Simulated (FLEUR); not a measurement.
Runs of FLEUR MaX-R8.1 (later development tree) on PtS. Symmetry: P4_2/mmc, No. 131, tetragonal system. Conventional cell: a = 3.494 Å, b = 3.494 Å, c = 6.116 Å, α = 90.00°, β = 90.00°, γ = 90.00°. Pt (site symmetry mmm) has 4 S at 2.32 Å as nearest neighbours. Around S (site symmetry -4m2) lie 4 Pt at 2.32 Å. The cell comes from a database or a generator and needn't be the stable form of this composition.

| task | level | gmax | muffin-tin radii | max iterations | mixing factor | mixer | kmax | gap on the mesh (eV) |
| --- | --- | --- | --- | --- | --- | --- | --- | --- |
| single point | PBEsol | 19 1/bohr | Pt 2.2, S 1.6 bohr | 60 | 0.05 | Anderson | 6.12 1/bohr | 0.42 |
| band structure | r2SCAN | 18.4 1/bohr | Pt 2.27, S 1.65 bohr | 80 | 0.05 | Anderson | 5.94 1/bohr | (a) |
| band structure | LDA | 18.4 1/bohr | Pt 2.27, S 1.65 bohr | 60 | 0.05 | Anderson | 5.94 1/bohr | 0.38 |
| band structure | PBEsol | 18.4 1/bohr | Pt 2.27, S 1.65 bohr | 60 | 0.05 | Anderson | 5.94 1/bohr | 0.42 |

Alike in all rows: potentials or basis all-electron, FLAPW; no spin polarisation; cell as given; k mesh 8 × 8 × 5; smearing fermi-dirac 0.05 eV.

Q: Estimate the missing entries.

A: (a) 0.78.

Caveats: core charge leaks out of the spheres, which shifts energies; spin-orbit coupling is left out, which moves the levels of the heavy elements; an odd mesh through Γ misses points on the zone boundary, where band edges often lie (some runs); the meta-GGA is that of a development version, with a GGA for the radial functions and cores and without core tails (some runs).

A k mesh can miss the band edges, and the runs leave out spin-orbit coupling on Pt.

Not every run made on this cell is shown here.

Wall times with 4 atoms in the input: PBEsol single point, 5.2 min; LDA band structure, 9 min; PBEsol band structure, 9.5 min; r2SCAN band structure, 10 min. They ran on 4 MPI ranks of various AMD EPYC and Arm Neoverse processors. Launch command of the longest: `inpgen -f crystal.txt -profile fastHighL; mpirun -n 4 fleur_MPI -pe_per_kpt 1; mpirun -n 4 fleur_MPI -pe_per_kpt 1 (bands)`. Each time covers all that its run computed. The hosts were shared with other jobs.
